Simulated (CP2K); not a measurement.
# TiAu (Pm-3m) in CP2K: a series of runs

One crystal, TiAu, is run at these levels: r2SCAN, LDA; tasks: band structure, single point, equation of state.

Everything below comes from runs of CP2K 2026.2. Logs are shortened: lines on timing, memory, paths and dates and some standing lists are left out, and cuts for length are marked.

### 1 The crystal as given

It takes space group Pm-3m (No. 221, cubic). The conventional cell has a = 3.254 Å, b = 3.254 Å, c = 3.254 Å, α = 90.00°, β = 90.00°, γ = 90.00°. Around Au (site symmetry m-3m) lie 8 Ti at 2.82 Å. Ti (site symmetry m-3m) is surrounded by 8 Au at 2.82 Å.

Measurements of this composition are mostly on another form, of space group No. 51.

### 2 Band structure, r2SCAN

tiau_bands.inp

```
&GLOBAL
  PROJECT tiau_bands
  RUN_TYPE ENERGY_FORCE
  PRINT_LEVEL LOW
&END GLOBAL
&FORCE_EVAL
  METHOD QS
  STRESS_TENSOR ANALYTICAL
  &DFT
    BASIS_SET_FILE_NAME BASIS_MOLOPT_UZH
    POTENTIAL_FILE_NAME POTENTIAL_UZH
    &MGRID
      CUTOFF 675
      REL_CUTOFF 60
      NGRIDS 4
    &END MGRID
    &QS
      METHOD GPW
      EPS_DEFAULT 1.0E-9
    &END QS
    &KPOINTS
      SCHEME MONKHORST-PACK 8 8 8
      GAMMA_CENTERED T
      SYMMETRY T
      SYMMETRY_BACKEND SPGLIB
    &END KPOINTS
    &SCF
      SCF_GUESS ATOMIC
      EPS_SCF 1.0E-6
      MAX_SCF 100
      ADDED_MOS 16
      CHOLESKY OFF
      EPS_EIGVAL 1.0E-7
      &DIAGONALIZATION ON
        ALGORITHM STANDARD
      &END DIAGONALIZATION
      &MIXING ON
        METHOD BROYDEN_MIXING
        ALPHA 0.4
        BETA 1.5
        NBUFFER 8
      &END MIXING
      &SMEAR ON
        METHOD FERMI_DIRAC
        ELECTRONIC_TEMPERATURE 580.23
      &END SMEAR
    &END SCF
    &XC
      &XC_FUNCTIONAL
        &MGGA_X_R2SCAN
        &END MGGA_X_R2SCAN
        &MGGA_C_R2SCAN
        &END MGGA_C_R2SCAN
      &END XC_FUNCTIONAL
    &END XC
    &PRINT
      &KPOINTS ON
      &END KPOINTS
      &MULLIKEN ON
      &END MULLIKEN
      &MO ON
        ENERGIES T
        OCCUPATION_NUMBERS T
        &EACH
          QS_SCF 0
        &END EACH
        ADD_LAST NUMERIC
      &END MO
      &BAND_STRUCTURE
        FILE_NAME bands.bs
        ADDED_MOS 2
        &KPOINT_SET
          UNITS B_VECTOR
          NPOINTS 6
          SPECIAL_POINT GAMMA 0.00000000 0.00000000 0.00000000
          SPECIAL_POINT X 0.00000000 0.50000000 0.00000000
          SPECIAL_POINT M 0.50000000 0.50000000 0.00000000
          SPECIAL_POINT GAMMA 0.00000000 0.00000000 0.00000000
          SPECIAL_POINT R 0.50000000 0.50000000 0.50000000
          SPECIAL_POINT X 0.00000000 0.50000000 0.00000000
        &END KPOINT_SET
        &KPOINT_SET
          UNITS B_VECTOR
          NPOINTS 6
          SPECIAL_POINT M 0.50000000 0.50000000 0.00000000
          SPECIAL_POINT R 0.50000000 0.50000000 0.50000000
        &END KPOINT_SET
      &END BAND_STRUCTURE
    &END PRINT
  &END DFT
  &SUBSYS
    &CELL
      A 3.2540000000 0.0000000000 0.0000000000
      B 0.0000000000 3.2540000000 0.0000000000
      C 0.0000000000 0.0000000000 3.2540000000
      PERIODIC XYZ
    &END CELL
    &COORD
      SCALED
      Au  0.0000000000 0.0000000000 0.0000000000
      Ti  0.5000000000 0.5000000000 0.5000000000
    &END COORD
    &KIND Au
      BASIS_SET TZVP-MOLOPT-SCAN-GTH-q11
      POTENTIAL GTH-SCAN-q11
    &END KIND
    &KIND Ti
      BASIS_SET TZVP-MOLOPT-SCAN-GTH-q12
      POTENTIAL GTH-SCAN-q12
    &END KIND
    &PRINT
      &ATOMIC_COORDINATES ON
      &END ATOMIC_COORDINATES
      &CELL ON
      &END CELL
    &END PRINT
  &END SUBSYS
  &PRINT
    &FORCES ON
    &END FORCES
    &STRESS_TENSOR ON
    &END STRESS_TENSOR
  &END PRINT
&END FORCE_EVAL
```

Potentials or basis: POTENTIAL_UZH Au GTH-SCAN-q11, Ti GTH-SCAN-q12; TZVP-MOLOPT-SCAN-GTH basis.

Command:

```bash
> OMP_NUM_THREADS=1 cp2k.psmp -i tiau_bands.inp -o tiau_bands.out
```

tiau_bands.out:

```text

 CP2K| version string:                                       CP2K version 2026.2
 CP2K| Input file name                                            tiau_bands.inp

 GLOBAL| Force Environment number                                              1
 GLOBAL| Basis set file name                                    BASIS_MOLOPT_UZH
 GLOBAL| Potential file name                                       POTENTIAL_UZH
 GLOBAL| MM Potential file name                                     MM_POTENTIAL
 GLOBAL| Coordinate file name                                      __STD_INPUT__
 GLOBAL| Method name                                                        CP2K
 GLOBAL| Project name                                                 tiau_bands
 GLOBAL| Run type                                                   ENERGY_FORCE
 GLOBAL| FFT library                                                       FFTW3
[... 8 lines left out ...]
 GLOBAL| CPU model name                                                  UNKNOWN

 CELL| Volume [angstrom^3]:                                            34.455031
 CELL| Vector a [angstrom]:       3.254     0.000     0.000   |a| =     3.254000
 CELL| Vector b [angstrom]:       0.000     3.254     0.000   |b| =     3.254000
 CELL| Vector c [angstrom]:       0.000     0.000     3.254   |c| =     3.254000
 CELL| Angle (b,c), alpha [degree]:                                    90.000000
 CELL| Angle (a,c), beta  [degree]:                                    90.000000
 CELL| Angle (a,b), gamma [degree]:                                    90.000000
 CELL| Numerically orthorhombic:                                             YES
 CELL| Periodicity                                                           XYZ

 CELL_REF| Volume [angstrom^3]:                                        34.455031
 CELL_REF| Vector a [angstrom     3.254     0.000     0.000   |a| =     3.254000
 CELL_REF| Vector b [angstrom     0.000     3.254     0.000   |b| =     3.254000
 CELL_REF| Vector c [angstrom     0.000     0.000     3.254   |c| =     3.254000
 CELL_REF| Angle (b,c), alpha [degree]:                                90.000000
 CELL_REF| Angle (a,c), beta  [degree]:                                90.000000
 CELL_REF| Angle (a,b), gamma [degree]:                                90.000000
 CELL_REF| Numerically orthorhombic:                                         YES
 CELL_REF| Periodicity                                                       XYZ

[... 8 lines left out ...]
 TOTAL NUMBERS AND MAXIMUM NUMBERS

  Total number of            - Atomic kinds:                                   2
                             - Atoms:                                          2
                             - Shell sets:                                     2
                             - Shells:                                        21
                             - Primitive Cartesian functions:                 11
                             - Cartesian basis functions:                     81
                             - Spherical basis functions:                     69

  Maximum angular momentum of- Orbital basis functions:                        3
                             - Local part of the GTH pseudopotential:          2
                             - Non-local part of the GTH pseudopotential:      4

 MODULE QUICKSTEP: ATOMIC COORDINATES IN ANGSTROM

   Atom Kind Element         X             Y             Z       Z(eff)     Mass
      1    1 Au   79      0.000000      0.000000      0.000000  11.0000 196.9666
      2    2 Ti   22      1.627000      1.627000      1.627000  12.0000  47.8670

 SCF PARAMETERS         Density guess:                                    ATOMIC
                        --------------------------------------------------------
                        max_scf:                                             100
[... 7 lines left out ...]
                        --------------------------------------------------------
                        level_shift [a.u.]:                             0.000000
                        added MOs                                        16    0
                        --------------------------------------------------------
                        Mixing method:                            BROYDEN_MIXING
[... 11 lines left out ...]
 *******************************************************************************
 BRILLOUIN| K-point scheme                                        Monkhorst-Pack
 BRILLOUIN| K-Point grid                                             8    8    8
 BRILLOUIN| Gamma-centered k-point mesh                                     ON
 BRILLOUIN| K-point symmetry accuracy                               0.100000E-05
 BRILLOUIN| K-Point point group symmetrization                                ON
 BRILLOUIN| Symmetry backend                                             SPGLIB
 BRILLOUIN| Symmetry reduction method                                    SPGLIB
 BRILLOUIN| Wavefunction type                                            COMPLEX
 BRILLOUIN| List of Kpoints [2 Pi/Bohr]                                       35
 BRILLOUIN| Number           Weight            X              Y              Z
 BRILLOUIN|     1           0.01562       -0.37500       -0.37500       -0.37500
 BRILLOUIN|     2           0.04688       -0.37500       -0.37500       -0.25000
 BRILLOUIN|     3           0.04688       -0.37500       -0.37500       -0.12500
 BRILLOUIN|     4           0.02344       -0.37500       -0.37500        0.00000
 BRILLOUIN|     5           0.02344       -0.37500       -0.37500        0.50000
 BRILLOUIN|     6           0.04688       -0.37500       -0.25000       -0.25000
[... 27 lines left out ...]
 BRILLOUIN|    34           0.00586        0.00000        0.50000        0.50000
 BRILLOUIN|    35           0.00195        0.50000        0.50000        0.50000
 *******************************************************************************

 Extrapolation method: initial_guess

 Number of electrons:                                                         23
 Number of occupied orbitals:                                                 12
 Number of molecular orbitals:                                                28

 Number of orbital functions:                                                 69
 Number of independent orbital functions:                                     69

 SCF WAVEFUNCTION OPTIMIZATION

  Step     Update method      Time    Convergence         Total energy    Change
  ------------------------------------------------------------------------------
     1 NoMix/Diag. 0.40E+00    6.1     1.02533006       -90.8740636026 -9.09E+01
     2 Broy./Diag. 0.40E+00    6.0     0.19970163       -92.8784237009 -2.00E+00
     3 Broy./Diag. 0.40E+00    6.1     0.13744710       -91.9728728797  9.06E-01
     4 Broy./Diag. 0.40E+00    6.2     0.09921879       -91.0741090553  8.99E-01
     5 Broy./Diag. 0.40E+00    6.1     0.05743682       -90.7131502629  3.61E-01
     6 Broy./Diag. 0.40E+00    6.1     0.01367504       -90.7545778424 -4.14E-02
     7 Broy./Diag. 0.40E+00    6.2     0.00623493       -90.7075238312  4.71E-02
     8 Broy./Diag. 0.40E+00    6.3     0.00135295       -90.7126222459 -5.10E-03
     9 Broy./Diag. 0.40E+00    6.1     0.00031865       -90.7053733727  7.25E-03
    10 Broy./Diag. 0.40E+00    6.2     0.00076765       -90.7064462190 -1.07E-03
    11 Broy./Diag. 0.40E+00    6.2     0.00010478       -90.7047049367  1.74E-03
    12 Broy./Diag. 0.40E+00    6.2     0.00014774       -90.7048375305 -1.33E-04
    13 Broy./Diag. 0.40E+00    6.3     0.00001141       -90.7047072268  1.30E-04
    14 Broy./Diag. 0.40E+00    6.2     0.00001266       -90.7046815979  2.56E-05
    15 Broy./Diag. 0.40E+00    6.2     0.00000392       -90.7046720887  9.51E-06
    16 Broy./Diag. 0.40E+00    6.2     0.00000061       -90.7046884613 -1.64E-05

  *** SCF run converged in    16 steps ***

  Electronic density on regular grids:        -23.0000000000       -0.0000000000
  Core density on regular grids:               22.9999999784       -0.0000000216
  Total charge density on r-space grids:       -0.0000000216
  Total charge density g-space grids:          -0.0000000216

  Overlap energy of the core charge distribution:               0.00000000001565
  Self energy of the core charge distribution:               -164.04108386899321
  Core Hamiltonian energy:                                     44.80054568784114
  Hartree energy:                                              40.69450858748480
  Exchange-correlation energy:                                -12.15746143037114
  Electronic entropic energy:                                  -0.00119743711332
  Fermi energy:                                                 0.41347391490246

  Total energy:                                               -90.70468846128620
  Total energy (extrapolated to T->0):                        -90.70408974272954

 MO| EIGENVALUES AND OCCUPATION NUMBERS FOR K POINT 1
 MO|
 MO|  Index      Eigenvalue [a.u.]        Eigenvalue [eV]             Occupation
 MO|      1              -1.790778             -48.729553               2.000000
 MO|      2              -0.882218             -24.006378               2.000000
 MO|      3              -0.882218             -24.006378               2.000000
 MO|      4              -0.882210             -24.006165               2.000000
 MO|      5               0.190775               5.191243               2.000000
 MO|      6               0.200114               5.445379               2.000000
[... 462 lines left out ...]
 MO|     27               1.346262              36.633643               0.000000
 MO|     28               1.379453              37.536833               0.000000
 MO| Sum:                                                              22.888468
 MO| E(Fermi):            0.413474 a.u.         11.251197 eV

 [... the levels of further k-points ...]

 !-----------------------------------------------------------------------------!
                     Mulliken Population Analysis

 #  Atom  Element  Kind  Atomic population                           Net charge
       1     Au       1         11.766548                             -0.766548
       2     Ti       2         11.233452                              0.766548
 # Total charge                             23.000000                  0.000000

 !-----------------------------------------------------------------------------!

 KPOINTS| Band Structure Calculation
 KPOINTS| Number of k-point sets                                               2
 KPOINTS| Number of added MOs/bands                                            2
 KPOINTS| Number of k-points in set    1                                      31
 KPOINTS| In units of b-vector [2pi/Bohr]
 KPOINTS| Special point     1       GAMMA     0.000000     0.000000     0.000000
 KPOINTS| Special point     2           X     0.000000     0.500000     0.000000
 KPOINTS| Special point     3           M     0.500000     0.500000     0.000000
 KPOINTS| Special point     4       GAMMA     0.000000     0.000000     0.000000
 KPOINTS| Special point     5           R     0.500000     0.500000     0.500000
 KPOINTS| Special point     6           X     0.000000     0.500000     0.000000
 KPOINTS| Number of k-points in set    2                                       7
 KPOINTS| In units of b-vector [2pi/Bohr]
 KPOINTS| Special point     1           M     0.500000     0.500000     0.000000
 KPOINTS| Special point     2           R     0.500000     0.500000     0.500000

 ENERGY| Total FORCE_EVAL ( QS ) energy [hartree]            -90.704684466676838

 FORCES| Atomic forces [hartree/bohr]
 FORCES|   Atom     x               y               z               |f|
 FORCES|      1  2.07178246E-08  2.07193882E-08  2.07185404E-08   3.58856409E-08
 FORCES|      2  3.79159800E-08  3.79145878E-08  3.79149292E-08   6.56709933E-08
 FORCES| Sum     5.86338047E-08  5.86339760E-08  5.86334696E-08
 FORCES| Total atomic force                                       1.01556634E-07

 STRESS| Analytical stress tensor [bar]
 STRESS|                        x                   y                   z
 STRESS|      x       -4.72753259195E+03   1.47473958311E-03   1.67644072369E-03
 STRESS|      y        1.47473958311E-03  -4.72737443542E+03   1.63311836588E-03
 STRESS|      z        1.67644072369E-03   1.63311836588E-03  -4.72762780096E+03
 STRESS| 1/3 Trace                                            -4.72751160944E+03
 STRESS| Determinant                                          -1.05656887234E+11

 STRESS| Eigenvectors and eigenvalues of the analytical stress tensor [bar]
 STRESS|                        1                   2                   3
 STRESS| Eigenvalues  -4.72762784066E+03  -4.72753257673E+03  -4.72737441094E+03
 STRESS|      x          -0.017499428819      0.999802765730      0.009391465774
 STRESS|      y          -0.006341732932     -0.009503703942      0.999934728887
 STRESS|      z           0.999826761201      0.017438728444      0.006506791516
```

Wall time 2.2 min (1 thread of Arm Neoverse V2, shared host); peak memory 0.38 GiB.

Results:

```yaml
Free_energy: -2468.2000 eV
Pressure: -0.5 GPa
Band_gap_on_the_k_mesh: none (metal or under the smearing width)
Mulliken_charges: Au -0.77; Ti +0.77 e
```

Levels at the corners of the path, in eV from the Fermi level:
```csv
point,band 10,band 11,band 12,band 13,band 14,band 15
Γ,-4.49,0.31,0.31,2.01,2.01,2.01
X,-4.18,-2.57,-0.79,0.20,0.20,1.46
M,-2.19,-0.64,-0.64,0.79,2.03,2.03
Γ,-4.49,0.31,0.31,2.01,2.01,2.01
R,-2.18,-2.18,-2.18,2.24,2.24,2.55
X,-4.18,-2.57,-0.79,0.20,0.20,1.46
M,-2.19,-0.64,-0.64,0.79,2.03,2.03
R,-2.18,-2.18,-2.18,2.24,2.24,2.55
```

Caveat: Mulliken charges move with the basis; spin-orbit coupling is left out, which moves the levels of the heavy elements; the basis of atomic orbitals isn't converged, which shifts pressures, moduli and gaps.

(Part 1 of 2 ends here.)
